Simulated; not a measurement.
**Ta₂O₅ (P2/m), a film clamped to a substrate**

These are results of DFT r2SCAN, scalar-relativistic, plane waves, PAW, not measurements. Settings: plane waves to 500 eV, k-mesh 6×6×4 (Γ-centred), Gaussian smearing 0.05 eV. Spin–orbit coupling is left out, which can shift energies with elements as heavy as these. No spin polarisation. Energies are free energies at this smearing, counted from the undisturbed cell; pressure is positive in compression.

Zero of the scan (relaxed at this level; it needn't be the usual structure):

```
Ta O
1.0
     3.83777    0.00000   -0.03034
     0.00000    3.85791    0.00000
    -1.86878    0.00000    6.53215
Ta O
2 5
Direct
  0.64567 0.00000 0.79142
  0.35433 0.00000 0.20858
  0.64929 0.50000 0.79890
  0.35071 0.50000 0.20110
  0.18506 0.00000 0.87023
  0.81494 0.00000 0.12977
  0.50000 0.00000 0.50000
```

The cell (7 atoms, V0 = 96.49 Å³) is strained by p along both x and y and by q along z, fractional coordinates fixed. τp = (1/V0) ∂E/∂p = (σxx + σyy)(1 + p)(1 + q) and τq = (1/V0) ∂E/∂q = σzz(1 + p)², with tension positive.

```csv
p,q,ΔE (meV/atom),τp (GPa),τq (GPa)
0.000,0.000,0.00,-0.01,0.00
-0.015,0.000,13.44,-21.33,-2.41
0.015,0.000,12.17,18.42,2.28
0.000,-0.015,5.44,-2.40,-8.65
0.000,0.015,4.91,2.29,7.42
```

Q: Get the second derivatives of the energy density.

A: Central differences give A = ∂τp/∂p = 1325 GPa (C11 + C22 + 2 C12), C = ∂τq/∂q = 536 GPa (C33) and the cross term B = ∂τq/∂p = 156 GPa (C13 + C23); ∂τp/∂q = 156 GPa must equal B, and any difference shows higher-order terms. The ions are clamped.

Q: A film of this crystal grows with z along the normal on a substrate that imposes p. How does its thickness respond, and what does the misfit cost?

A: Count p and q from the stress-free cell. A free surface needs τq = 0, so q = −(B/C) p = -0.29 p. The energy density left is (A − B²/C) p²/2 = M p², with the biaxial modulus M = 640 GPa; a misfit of 1 % costs 5.50 meV/atom, against 5.70 meV/atom if the thickness were held.

At p = 0.030 the energies along q are 57.4 (q = -0.030), 46.0 (q = -0.015), 46.4 (q = 0.000), 57.0 (q = 0.015), 76.2 (q = 0.030) meV/atom.

Q: Does the linear rule hold at this misfit?

A: A parabola through the lowest point and its neighbours has its minimum at q = -0.008, 44.7 meV/atom. With the stress left in the starting cell, τp0 and τq0, linear elasticity gives q = −(τq0 + Bp)/C = -0.009 and E = V0(τp0 p + τq0 q + Ap²/2 + Bpq + Cq²/2)/N = 49.5 meV/atom. The two agree within a tenth in energy.

Forces appear on the atoms along this scan, and letting them relax would lower the energy and soften the response.

The film's thickness responds weakly to misfit because the cross term B is small beside C, so freeing the thickness recovers little of the energy: 5.50 instead of 5.70 meV/atom at 1 % misfit. The coordinates suggest why. Ta–O–Ta links run close to x, y and z, so in-plane strain mainly changes the in-plane bonds and hardly loads those along the normal. With fractional coordinates fixed, the links cannot bend or the polyhedra tilt to absorb it. The larger A does not by itself make the plane stiffer than the normal, since it sums two axial constants and their coupling.

Compression costs more than equal extension along both strain paths, as expected when short-range repulsion steepens faster than bonding weakens. The same anharmonicity explains why linear elasticity overestimates the energy at p = 0.030; for a compressive misfit it would probably underestimate it. A truly traction-free surface would also let this monoclinic cell shear in the xz plane, a freedom the scan does not explore.

Cost: 25 of the runs behind this (r2SCAN single point; inputs of 7 atoms) needed 6 to 10 s of wall time each (median 7 s), on 2 threads of Intel Xeon 6975P-C (Granite Rapids). Launch command: `dft run input.yaml --threads 2 --pin off --max-ram 5120MiB --backend cpu --events-out ev --progress --plain --runs-dir out`. The hosts were shared, so the times are rough. The program was a development build.
